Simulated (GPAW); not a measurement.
A run of GPAW 26.7.0 is set up as follows.

Contents of run.py:

```python
from ase import Atoms
from ase.eos import EquationOfState
from ase.io import Trajectory
from ase.units import GPa
from gpaw import GPAW, PW

atoms = Atoms(['Nb', 'Ti', 'Ti', 'Ti'],
              cell=[[4.133433, 0.0, 0.0],
                    [0.0, 4.133433, 0.0],
                    [0.0, 0.0, 4.133433]],
              scaled_positions=[[0.0, 0.0, 0.0],
                                [0.5, 0.5, 0.0],
                                [0.5, 0.0, 0.5],
                                [0.0, 0.5, 0.5]],
              pbc=True)

traj = Trajectory('eos.traj', 'w')
volumes, energies = [], []
for x in [0.94, 0.96, 0.98, 1.0, 1.02, 1.04, 1.06]:
    a = atoms.copy()
    a.set_cell(atoms.cell * x**(1 / 3), scale_atoms=True)
    calc = GPAW(mode=PW(600),
                xc='LDA',
                kpts={'size': (7, 7, 7), 'gamma': True},
                occupations={'name': 'fermi-dirac', 'width': 0.05},
                nbands=45,
                convergence={'density': 1e-05, 'energy': 1e-05},
                maxiter=150,
                txt=f'eos-{x:.2f}.txt')
    a.calc = calc
    energies.append(a.get_potential_energy(force_consistent=True))
    volumes.append(a.get_volume())
    p = -a.get_stress()[:3].mean() / GPa
    calc.write(f'eos-{x:.2f}.gpw')
    traj.write(a)
    print(f'{x:.2f} {volumes[-1]:10.4f} A^3 {energies[-1]:14.6f} eV {p:9.3f} GPa', flush=True)

v0, e0, B = EquationOfState(volumes, energies, eos='birchmurnaghan').fit()
print(f'V0 = {v0:.4f} A^3, E0 = {e0:.6f} eV, B0 = {B / GPa:.2f} GPa')
```

Potentials or basis: the program's PAW data sets (release 1.2.1) made for this functional, pw.

The run is started by

```bash
$ OMP_NUM_THREADS=1 python run.py
```

(1) What does it give for the bulk modulus?

(2) Estimate the equilibrium volume.

Results:

(1) 139 GPa (rough).

(2) 16.39 Å³/atom (rough: see the caveat).

Caveat: the minimum lies near or beyond the end of the volumes run.

Time and hardware: the LDA equation of state behind this (4 atoms in its input) took 5 min on one thread of Arm Neoverse V1. The host was shared with other jobs, which can slow a run.
